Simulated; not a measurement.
**LaH₃ from a semilocal functional to hybrids**

```
CELL_PARAMETERS angstrom
-1.95671 1.95671 2.81216
1.95671 -1.95671 2.81216
1.95671 1.95671 -2.81216
ATOMIC_POSITIONS crystal
H 0.75000 0.25000 0.50000
H 0.25000 0.75000 0.50000
H 0.50000 0.50000 0.00000
La 0.00000 0.00000 0.00000
```

All runs: unnamed code, plane waves and PAW, scalar-relativistic (no spin–orbit coupling), 6×6×6 k-mesh, Gaussian smearing of 0.05 eV, no spin polarisation. Semilocal reference PBE: gap zero (metallic on this mesh), pressure 0.2 GPa. The hybrids carry no U.

(1) Order these functionals by the gap that they give, smallest first.
A. r2SCAN50
B. r2SCANh
C. r2SCAN0-type hybrid with an exact-exchange fraction of 0.15
D. PBE0-type hybrid with an exact-exchange fraction of 0.15
E. HSE06

(2) What are the full results?

## Answers

(1) E (0.20 eV), D (0.37 eV), B (0.47 eV), C (0.68 eV), A (2.30 eV).

(2) 
```
                                                 functional                                           gap  pressure (GPa)  cutoff (eV)  core-seconds
  HSE06-type hybrid with an exact-exchange fraction of 0.15  about zero (bands touch within the smearing)            -0.2          420            55
                                                      HSE06                                       0.20 eV            -0.4          420            54
   PBE0-type hybrid with an exact-exchange fraction of 0.15                                       0.37 eV            -0.1          420            53
                                                    r2SCANh                                       0.47 eV             0.3          500            70
r2SCAN0-type hybrid with an exact-exchange fraction of 0.15                                       0.68 eV             0.2          500            75
                                                   r2SCAN50                                       2.30 eV            -0.1          500            91
```

The reference has no gap; HSE06, PBE0-type hybrid with an exact-exchange fraction of 0.15, r2SCANh, r2SCAN0-type hybrid with an exact-exchange fraction of 0.15, r2SCAN50 open one, while HSE06-type hybrid with an exact-exchange fraction of 0.15 leaves the cell metallic on this mesh. On shared hosts the hybrid runs at the reference's cutoff took roughly 30 to 31 times the core time of the semilocal one on the same mesh, with some more bands.

Caveats: core times come from shared hosts and scatter; filled bands differ between k-points; gaps are read on a coarse mesh; stress loosely converged; the structure was taken from the Materials Project database, whose cells are computed, and wasn't matched to a measured crystal.

Hardware used for the timed runs behind this: 4 threads of Arm Neoverse V1. The machines were shared, and the program was a development build.
